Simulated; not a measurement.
## AlTlSe$_{2}$: ab initio molecular dynamics

Theory: DFT PBE+D3(BJ), scalar-relativistic, plane waves, PAW. The runs took a 420 eV cutoff, a shifted (0.5, 0.5, 0.5 steps) 2×2×2 mesh and Fermi–Dirac smearing (0.039 eV). The mesh is coarse. Spin–orbit coupling is left out, which matters for the heavy elements here. No spin polarisation.

16 atoms, starting at 1.01 times the perfect crystal's volume (space group I4/mcm, the cell as given, not relaxed at this level); Langevin thermostat at 450 K (friction 0.005 fs⁻¹), fixed cell; 22 steps of 3 fs. The run is short and not equilibrated.

First frame:

```xyz
16
Lattice="0.0000 0.0000 6.3460 0.0000 -8.1580 0.0000 8.1580 0.0000 0.0000" Properties=species:S:1:pos:R:3 pbc="T T T"
Al    4.0790    0.0000    1.5865
Al    0.0000   -4.0790    4.7595
Al    0.0000   -4.0790    1.5865
Al    4.0790    0.0000    4.7595
Tl    0.0000    0.0000    4.7595
Tl    4.0790   -4.0790    1.5865
Tl    0.0000    0.0000    1.5865
Tl    4.0790   -4.0790    4.7595
Se    5.4389   -6.7981    0.0000
Se    1.3599   -2.7191    3.1730
Se    2.7191   -6.7981    3.1730
Se    6.7981   -2.7191    0.0000
Se    6.7981   -5.4389    3.1730
Se    2.7191   -1.3599    6.3460
Se    1.3599   -5.4389    0.0000
Se    5.4389   -1.3599    3.1730
```

```
Mean temperature over the second half                                                                                                                                                                                                                       : 349 K
Mean pressure over the second half (kinetic part included)                                                                                                                                                                                                  : 0.6 GPa
Mean potential energy above the perfect crystal (as given, at volume ratio 1; besides heat the difference comes from the crystal's own forces of up to 0.80 eV/Å and pressure of -2.4 GPa; its own run had another smearing, without effect beside its gap) : 22 meV/atom
Mean-square drift of Al from first to last step (mean shift of all atoms removed)                                                                                                                                                                           : 0.02 Å²
Mean-square drift of Se from first to last step (mean shift of all atoms removed)                                                                                                                                                                           : 0.04 Å²
Mean-square drift of Tl from first to last step (mean shift of all atoms removed)                                                                                                                                                                           : 0.03 Å²
```

Pair distribution functions g(r), second half of the run, up to half the cell's height:

```csv
r (Å),Al-Al,Al-Se,Tl-Tl
2.15,0.0,0.0,0.0
2.25,0.0,2.8,0.0
2.35,0.0,11.1,0.0
2.45,0.0,13.1,0.0
2.55,0.0,2.1,0.0
2.65,0.0,0.0,0.0
2.75,0.0,0.0,0.0
2.85,0.0,0.0,0.0
2.95,0.0,0.0,2.4
3.05,5.3,0.0,5.3
```

Along the run (potential energy from its first value; pressure with the kinetic part):

```csv
t (fs),T (K),ΔE_pot (meV/atom),P (GPa)
0.0,422,0.0,-2.6
3.0,434,-1.2,-2.5
6.0,467,-1.9,-2.4
9.0,470,-1.7,-2.2
12.0,445,-1.0,-2.0
15.0,440,0.2,-1.8
18.0,410,1.4,-1.6
21.0,428,2.3,-1.4
24.0,421,2.8,-1.2
27.0,445,2.9,-1.0
30.0,455,3.1,-0.7
33.0,419,3.7,-0.5
36.0,427,4.9,-0.3
39.0,413,6.8,0.0
42.0,374,9.6,0.2
45.0,357,13.1,0.4
48.0,336,16.9,0.6
51.0,329,20.5,0.8
54.0,334,23.8,1.0
57.0,294,26.5,1.1
60.0,282,27.8,1.3
63.0,292,27.7,1.3
66.0,331,26.8,1.4
```

Cost: 1 run of about 4.5 core-minutes (earlier runs that led there not counted), on Intel Xeon Platinum 8375C (Ice Lake) (shared hosts).